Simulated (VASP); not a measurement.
Crystal: Ta2C.

```
CELL_PARAMETERS angstrom
3.11489 0.00000 0.00000
-1.55744 2.69757 0.00000
0.00000 0.00000 4.93930
ATOMIC_POSITIONS crystal
Ta 0.33333 0.66667 0.25390
Ta 0.66667 0.33333 0.74610
C 0.00000 0.00000 0.00000
```

The cell comes from a database or a generator and needn't be the stable form of this composition.

```yaml
Program: VASP 6.6.1
Task: relaxation of cell and atoms
Functional: PBE
Dispersion: D3(BJ)
Potentials_or_basis: VASP PAW PBE potentials, release 64 (Ta_pv, C)
Cutoff: 600 eV
k_mesh: 6 × 6 × 4
Occupations: gaussian, width 0.1 eV
Spin: no spin polarisation
```

At the start: pressure -3.8 GPa; volume 13.83 Å³/atom.

Where does the relaxation end?

Over 5 steps the energy falls by 3.1 meV/atom and the volume is 13.62 Å³/atom (-1.5 %); space group P-3m1 (No. 164, to 0.05 Å).

Step by step:
| step | energy change (eV) | largest force (eV/Å) | pressure (GPa) | volume (Å³) |
| --- | --- | --- | --- | --- |
| 1 | 0.0000 | 0.1610 | -3.78 | 41.50 |
| 2 | 0.0296 | 0.2983 | 9.92 | 39.57 |
| 3 | -0.0080 | 0.2092 | 0.28 | 40.88 |
| 4 | -0.0090 | 0.1104 | -0.16 | 40.86 |
| 5 | -0.0094 | 0.0003 | -0.02 | 40.87 |

Final structure:
```yaml
crystal:
  lattice:
    - [3.09521, 0.00000, 0.00000]
    - [-1.54761, 2.68053, 0.00000]
    - [0.00000, 0.00000, 4.92554]
  atoms:
    - { symbol: Ta, position: [0.33333, 0.66667, 0.25563] }
    - { symbol: Ta, position: [0.66667, 0.33333, 0.74437] }
    - { symbol: C, position: [0.00000, 0.00000, 0.00000] }
```

Caveat: the k mesh is coarse (spacing up to 0.39 Å⁻¹), so the values aren't converged; pairwise dispersion overbinds metals, which lowers pressure and volume.

Run time: the PBE+D3(BJ) cell relaxation behind this (3 atoms in its input) needed 63 s of wall time on one MPI rank of Intel Xeon 6975P-C (Granite Rapids). Command: `mpirun -np 1 vasp_std > vasp.out`. The host was shared, so the time is rough.
